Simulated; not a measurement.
# SiO$_{2}$: a faulty run and its cure

The input below was meant for crystalline SiO$_{2}$, with r2SCAN, plane waves and PAW.

```yaml
crystal:
  lattice:
    - [-2.37405, 2.37405, 3.744]
    - [2.37405, -2.37405, 3.744]
    - [2.37405, 2.37405, -3.744]
  atoms:
    - { symbol: Si, position: [0.0, 0.0, 0.0] }
    - { symbol: Si, position: [0.75, 0.25, 0.5] }
    - { symbol: O, position: [0.99838, 0.625, 0.87338] }
    - { symbol: O, position: [0.375, 0.24838, 0.37338] }
    - { symbol: O, position: [0.75162, 0.125, 0.12662] }
    - { symbol: O, position: [0.875, 0.00162, 0.62662] }
basis:
  ecutwfc: 90
kpoints:
  mp_grid: { grid: [8, 8, 8] }
hamiltonian:
  xc: r2scan
scf:
  occupations: { method: gaussian, width: 0.02 }
  max_iter: 59
output:
  forces: true
  stress: true
  eigenvalues: true
```

Command:

```bash
dft run input.yaml --threads 1 --pin off --max-ram 2560MiB --backend cpu --events-out ev --progress --plain --runs-dir out
```

The program printed (HF is the Harris–Foulkes energy, dr2 the density residual in eV):

```text
Pseudopotential: Si, paw, valence charge 4, recommended cutoff 500 eV (meta_gga)
Pseudopotential: O, paw, valence charge 6, recommended cutoff 500 eV (meta_gga)
Crystal: 6 atoms, lattice volume = 84.406 Å³
Basis set: ecut = 90 eV, 169 PW (Γ), exchange–correlation on 64×64×64 points (64 copies of the dense FFT grid, shifted against one another)
Bands: 22, of which v1, the nominal top of the filled ones, is band 16 counted from 1 (15 counted from 0)
Symmetry: 8 space group operations
Space group: I-42d (ITA 122), of the structure as read, at distance tolerance 4.4e-5 Å
k-points: 59 of 512 (time reversal used)
PAW frozen core: Si, regenerated for the run's functional (the file was generated under x = pbe(κ = 0.804, μ = 0.2195), c = pbe(β = 0.0667))
PAW frozen core: O, regenerated for the run's functional (the file was generated under x = pbe(κ = 0.804, μ = 0.2195), c = pbe(β = 0.0667))
Initial density: superposition of atomic densities, corrected by the library's trained network
SCF iter   1: HF=-3405.378221 eV  Δρ=5.31e-1  dr2=1.54e2  dr2_τ=1.27e1
SCF iter   2: HF=-3343.253424 eV  Δρ=2.79e-1  dr2=3.81e1  dr2_τ=6.87e-1
SCF iter   3: HF=-3323.512528 eV  Δρ=2.39e-2  dr2=4.17e-1  dr2_τ=3.27e-2
automatic band count: iteration 3 solves 21 bands in place of 22: the levels show a gap, and the empty bands left out lie too high to hold charge; the band table lists the bands solved (type scf.n_extra_bands for more)
SCF iter   4: HF=-3323.547185 eV  Δρ=2.56e-3  dr2=8.41e-3  dr2_τ=1.93e-4
SCF iter   5: HF=-3323.562834 eV  Δρ=7.16e-4  dr2=8.47e-4  dr2_τ=1.73e-5
automatic band count: iteration 5 solves 20 bands in place of 21: the levels show a gap, and the empty bands left out lie too high to hold charge; the band table lists the bands solved (type scf.n_extra_bands for more)
SCF iter   6: HF=-3323.562585 eV  Δρ=2.60e-4  dr2=6.49e-5  dr2_τ=1.59e-6
SCF iter   7: HF=-3323.562567 eV  Δρ=2.15e-5  dr2=2.70e-7  dr2_τ=2.07e-8
SCF iter   8: F=-3323.562568 eV  HF=-3323.562568 eV  Δρ=2.23e-6  dr2=4.25e-9  dr2_τ=7.99e-11
SCF 1 converged in 8 iterations: F = -3323.562568 eV  dr2 = 4.25e-9
SCF converged after 8 iterations
Free energy (F): -3323.562568 eV
E sigma→0 (E₀):  -3323.562568 eV
Fermi energy:    5.658620 eV
--- Forces (eV/Å), atoms counted from 1 ---
  atom   1  Si    -0.00000000    -0.00000000    -0.00000000
  atom   2  Si    -0.00000000     0.00000000    -0.00000000
  atom   3  O     -0.00000000     7.17849952    -0.00000000
  atom   4  O      7.17849952     0.00000000    -0.00000000
  atom   5  O     -0.00000000    -7.17849952    -0.00000000
  atom   6  O     -7.17849952     0.00000000     0.00000000
--- Stress (GPa, compression-positive) ---
       62.746664       0.000000       0.000000
        0.000000      62.746664       0.000000
        0.000000       0.000000      55.944549
  P = ⅓ Tr σ = 60.4793 GPa (604.793 kbar)
```

Task: What is the cause?
A. Two atoms' positions swapped
B. A functional's name that the program doesn't know
C. A key that the program doesn't know
D. A cutoff far under the potentials' need
E. A total moment locked at a wrong value

Result: D. The plane waves can't represent the pseudo-wavefunctions. The cure is the recommended cutoff.

Fix (which also takes the iteration limit of the reference run):

```diff
 basis:
-  ecutwfc: 90
+  ecutwfc: 500
 scf:
-  max_iter: 59
```

With the mended input the run converges and gives a pressure of -1.32 GPa, a largest force of 0.193 eV/Å, a gap on the mesh of 6.70 eV. The faulty run's energy lay 39.42 eV per atom higher.

The mended run took 13 s on 1 thread of Intel(R) Xeon(R) 6975P-C (Granite Rapids), with other jobs on the host, peak memory 0.6 GiB.

This form isn't the usual stable structure of the compound.